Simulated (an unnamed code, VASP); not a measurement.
**BiSe in VASP and in the unnamed code**

Contents of INCAR:

```
SYSTEM = BiSe
PREC = Accurate
ENCUT = 520
EDIFF = 1E-7
ISMEAR = -1
SIGMA = 0.05
LREAL = .False.
LASPH = .True.
NELM = 80
ALGO = Normal
ISIF = 2
LWAVE = .False.
LCHARG = .False.
GGA = PE
NBANDS = 18
```

The input KPOINTS:

```
regular mesh
0
Gamma
  8 8 8
  0 0 0
```

POSCAR

```
BiSe
1.0
    0.0000000000      3.0148350151      3.0148350151
    3.0148350151      0.0000000000      3.0148350151
    3.0148350151      3.0148350151      0.0000000000
Bi Se
1 1
Direct
    0.0000000000      0.0000000000      0.0000000000
    0.5000000000      0.5000000000      0.5000000000
```

The input input.yaml:

```yaml
crystal:
  lattice:
    - [0.0, 3.0148350151, 3.0148350151]
    - [3.0148350151, 0.0, 3.0148350151]
    - [3.0148350151, 3.0148350151, 0.0]
  atoms:
    - { symbol: Bi, position: [0.0, 0.0, 0.0] }
    - { symbol: Se, position: [0.5, 0.5, 0.5] }
hamiltonian:
  xc: pbe
  pseudopotentials: { kind: paw }
kpoints:
  mp_grid: { grid: [8, 8, 8] }
scf:
  occupations: { method: fermi_dirac, width: 0.05 }
output:
  forces: true
  stress: true
  eigenvalues: true
  write_density: true
  write_potential: true
  elf: true
  volumetric_format: npy
```

Change from the starting cell: volume scaled by 1.02.

Alike in both runs: task single point; functional PBE; k mesh 8 × 8 × 8; occupations fermi-dirac, width 0.05 eV; no spin polarisation.

|  | VASP | unnamed code |
| --- | --- | --- |
| version | VASP 6.6.1 | unnamed code |
| potentials or method | VASP PAW PBE potentials, release 64 (Bi_d, Se) | unnamed-code PAW |
| plane-wave cutoff (eV) | 520 | 420 |
| valence electrons in the cell | 21 | 31 |

|  | VASP | unnamed code | unnamed code less VASP |
| --- | --- | --- | --- |
| gap on the k mesh at the Fermi level (eV) | none | none | - |
| pressure (GPa) | 4.3 | 4.3 | +0.01 |

A gap of «none» marks a metal or a gap that the smearing closes. The two sets of potentials don't hold the same shells in valence.

Caveats: spin-orbit coupling is left out, which moves the levels of the heavy elements.

How long it took:

|  | VASP | unnamed code |
| --- | --- | --- |
| wall time | not given | 2 s |
| run on | 1 core | 1 thread |
| processor | Intel Xeon Platinum 8488C (Sapphire Rapids) | Intel Xeon at 2.3 GHz |
| launch command | `mpirun -np 1 vasp_std > vasp.out` | `dft run input.yaml --threads 1 --pin off --max-ram 3584MiB --backend cpu --events-out ev --progress --plain --runs-dir out` |

Each time is that of a single run on a shared host, so it is rough. A run may also have computed things that aren't shown. The unnamed code was a development build. These times show the scale of the cost.
